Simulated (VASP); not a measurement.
# ZnO: relaxation with set parts of the cell free, by free to move

ZnO, P1 (no. 1), 4 atoms in the cell. PBE, constrained relaxation; PAW potentials Zn, O (PBE set).

| Free to move | Volume (Å³/atom) | Pressure in a fresh run at the final cell (GPa) | Pressure printed at the end of the relaxation (GPa) | Ionic steps, all stages | Electronic steps, all stages |
|---|---|---|---|---|---|
| atoms | 12.092 | 3.52 | 3.52 | 16 | 110 |
| atoms, shape and volume | 12.409 | -0.02 | -0.02 | 20 | 138 |
| atoms and shape at fixed volume | 12.092 | 3.55 | 3.55 | 14 | 106 |
| atoms and volume | 12.407 | 0.00 | 0.00 | 27 | 160 |
| atoms and the z components of the lattice | 12.340 | 0.71 | 0.71 | 16 | 115 |
| atoms and the x and y components of the lattice | 12.341 | 0.66 | 0.66 | 17 | 126 |
| atoms and the y and z components of the lattice | 12.384 | 0.24 | 0.24 | 17 | 118 |

Limits: the start was distorted on purpose (random strain, atoms moved at random), so the space group given is the start's and not the crystal's.

## Input of the first row

INCAR.step1:
```
  ALGO = Normal
  EDIFF = 1E-6
  EDIFFG = -0.01
  ENCUT = 550
  IBRION = 2
  ISIF = 2
  ISMEAR = 0
  KPAR = 4
  LASPH = True
  LCHARG = False
  LREAL = False
  LWAVE = False
  NELM = 100
  NSW = 60
  POTIM = 0.5
  PREC = Accurate
  SIGMA = 0.05
```

INCAR.step3, as INCAR.step1 but for:
```
- EDIFFG = -0.01
- IBRION = 2
- NSW = 60
- POTIM = 0.5
+ NSW = 0
```

KPOINTS:
```
k-points
0
Gamma
  6 6 4
```

POSCAR.step1:
```
ZnO
1.0
    3.2605370000     -0.0078230000     -0.0033550000
   -1.6370440000      2.8433720000      0.0161340000
   -0.0053750000      0.0267440000      5.2246880000
Zn O
2 2
Direct
    0.6777940000      0.3372310000     -0.0008130000
    0.3217110000      0.6719390000      0.5002160000
    0.3299420000      0.6666170000      0.8785000000
    0.6705530000      0.3242120000      0.3801160000
```

POSCAR.step3:
```
ZnO
1.0
    3.2605370000     -0.0078230000     -0.0033550000
   -1.6370440000      2.8433720000      0.0161340000
   -0.0053750000      0.0267440000      5.2246880000
Zn O
2 2
Direct
    0.6655161961      0.3316317064      0.9986935807
    0.3337109483      0.6661294812      0.4986421343
    0.3354111184      0.6690442505      0.8803664167
    0.6653617371      0.3331935619      0.3803168683
```

Commands (each step's output is kept before the next begins):
```
cat potpaw_PBE.64/Zn/POTCAR potpaw_PBE.64/O/POTCAR > POTCAR
cp INCAR.step1 INCAR
cp POSCAR.step1 POSCAR
mpirun -np 4 vasp_std > vasp.out
cp CONTCAR POSCAR
mpirun -np 4 vasp_std > vasp.out
cp CONTCAR POSCAR
cp INCAR.step3 INCAR
cp POSCAR.step3 POSCAR
mpirun -np 4 vasp_std > vasp.out
```

Changes of the last row against the first:
```
(steps 1 and 2)
- ISIF = 2
+ ISIF = 3
+ LATTICE_CONSTRAINTS = .FALSE. .TRUE. .TRUE.
```

VASP 6.6.1 took 172 s on 4 cores (Intel Xeon Platinum 8259CL @ 2.50GHz (Skylake/Cascade Lake)), a shared host.
